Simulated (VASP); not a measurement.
The system is NaNbSe2.

```
Nb Se Na
1.0
     3.47600    0.00000    0.00000
    -1.73800    3.01030    0.00000
     0.00000    0.00000   15.36600
Nb Se Na
2 4 2
Direct
  0.00000 0.00000 0.75000
  0.00000 0.00000 0.25000
  0.66667 0.33333 0.85900
  0.33333 0.66667 0.35900
  0.66667 0.33333 0.64100
  0.33333 0.66667 0.14100
  0.00000 0.00000 0.50000
  0.00000 0.00000 0.00000
```

| Item | Value |
| --- | --- |
| Program | VASP 6.6.1 |
| Task | single point |
| Functional | PBE |
| Potentials or basis | VASP PAW PBE potentials, release 64 (Nb_sv, Se, Na_pv) |
| Cutoff | 520 eV |
| k mesh | 9 × 9 × 2 |
| Occupations | fermi-dirac, width 0.05 eV |
| Spin | no spin polarisation |

On this cell: pressure 2.6 GPa; largest force 0.059 eV/Å; band gap on the k mesh 0.57 eV, indirect (least direct gap 1.15 eV).

The same run follows on a disturbed copy (atoms moved at random, drawn with an rms of 0.05 Å):

```xyz
8
Lattice="3.4760 0.0000 0.0000 -1.7380 3.0103 0.0000 0.0000 0.0000 15.3660" Properties=species:S:1:pos:R:3 pbc="T T T"
Nb   -0.0567    0.0769   11.6032
Nb    0.0331   -0.0407    3.7965
Se    1.7333    1.0038   13.1953
Se   -0.0047    2.0319    5.5444
Se    1.6850    1.0259    9.8085
Se    0.0226    2.0405    2.2284
Na    0.0234    0.0073    7.6573
Na   -0.0030    0.0009    0.0089
```

**Question.** What does the disturbed cell give?

**Answer.** The energy moves by +36.6 meV/atom; pressure 3.3 GPa; largest force 2.365 eV/Å; band gap on the k mesh 0.50 eV, indirect (least direct gap 1.03 eV).

Forces on the atoms (eV/Å):
```
Nb   0.517 -0.966 -2.097
Nb  -0.355  1.078  1.933
Se  -0.485  0.650  1.042
Se   0.265 -0.432 -0.629
Se   0.017  0.310  1.058
Se   0.096 -0.675 -1.432
Na  -0.068  0.018  0.076
Na   0.013  0.017  0.048
```

Stress tensor (GPa, compression positive):
```
 5.78 -0.36 -0.44
-0.36  3.76  0.75
-0.44  0.75  0.29
```

Caveats: an odd mesh through Γ misses points on the zone boundary, where band edges often lie.

Time and hardware: of two timed runs behind this (PBE single point; inputs of 8 atoms), the shorter took 3.4 min of wall time and the longer 11 min, on one MPI rank of Intel Xeon Platinum 8488C (Sapphire Rapids). Launch command: `mpirun -np 1 vasp_std > vasp.out`. The hosts were shared with other jobs.
